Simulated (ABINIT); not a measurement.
# MgTe in ABINIT: the effect of strain

Crystal: MgTe.

```
Te Mg
1.0
     4.52000    0.00000    0.00000
    -2.26000    3.91443    0.00000
     0.00000    0.00000    7.33000
Te Mg
2 2
Direct
  0.66667 0.33333 0.88500
  0.33333 0.66667 0.38500
  0.66667 0.33333 0.50000
  0.33333 0.66667 0.00000
```

The cell isn't the ideal one: biaxial strain of 0 %.

Alike in all runs:

```yaml
Program: ABINIT 10.8.3 (patched build)
Task: single point
Functional: PBE
Potentials_or_basis: JTH PAW PBE v2.0
Cutoff: 517 eV
k_mesh: 7 × 7 × 4
Occupations: fermi-dirac, width 0.05 eV
Spin: no spin polarisation
Fine-grid_cutoff: 1034.03 eV
```

One run gave: gap on the mesh 3.02 eV; pressure 6.8 GPa. Which strain did it use?
A. biaxial minus 1 per cent
B. biaxial 0 per cent
C. biaxial 4 per cent
D. biaxial 1 per cent
E. biaxial minus 4 per cent

E.

```csv
strain,gap on the mesh (eV),pressure (GPa)
biaxial 0 per cent,2.56,2.3
biaxial minus 4 per cent,3.02,6.8
biaxial minus 2 per cent,2.79,4.3
biaxial minus 1 per cent,2.67,3.3
biaxial 1 per cent,2.45,1.4
biaxial 2 per cent,2.35,0.6
biaxial 4 per cent,2.15,-0.7
```

Caveats: spin-orbit coupling is left out, which moves the levels of the heavy elements; an odd mesh through Γ misses points on the zone boundary, where band edges often lie (some runs).

Time and hardware: 7 timed runs behind this (PBE single point; inputs of 4 atoms) needed 55 to 66 s of wall time each (median 63 s), on one thread of Arm Neoverse V1. Launch command: `abinit run.abi > log 2>&1`. The hosts were shared with other jobs, which can slow a run.
